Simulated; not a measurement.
Bi2Pd (Urvantsevite): single point with PBE

Crystal: Bi2Pd (Urvantsevite).

```
CELL_PARAMETERS angstrom
-1.68100 1.68100 6.49150
1.68100 -1.68100 6.49150
1.68100 1.68100 -6.49150
ATOMIC_POSITIONS crystal
Bi 0.63700 0.63700 0.00000
Bi 0.36300 0.36300 0.00000
Pd 0.00000 0.00000 0.00000
```

| Quantity | Value |
| --- | --- |
| Program | unnamed code |
| Task | single point |
| Functional | PBE |
| Potentials or basis | built-in PAW |
| Cutoff | 420 eV (not typed: the program's choice for these potentials) |
| k mesh | 11 × 11 × 11 |
| Occupations | gaussian, width 0.024 eV |
| Spin | no spin polarisation |

```json
{
  "Pressure": "3.0 GPa",
  "Largest force": "0.100 eV/Å",
  "Band gap on the k mesh": "none (metal or under the smearing width)"
}
```

Forces on the atoms (eV/Å):
```
Bi   0.000  0.000  0.100
Bi   0.000  0.000 -0.100
Pd   0.000  0.000  0.000
```

Stress tensor (GPa, compression positive):
```
3.27 0.00 0.00
0.00 3.27 0.00
0.00 0.00 2.59
```

Levels at points of the mesh, in eV from the Fermi level:
```tsv
k point	band 22	band 23	band 24	band 25	band 26	band 27
(0.00, 0.00, 0.00)	-2.55	1.68	2.50	2.50	3.15	3.15
```

Run time: 4 s on 2 threads of Intel(R) Xeon(R) Platinum 8488C (Sapphire Rapids), with other jobs on the host, peak memory 0.55 GiB.

Caveat: spin-orbit coupling is left out, which moves the levels of the heavy elements.
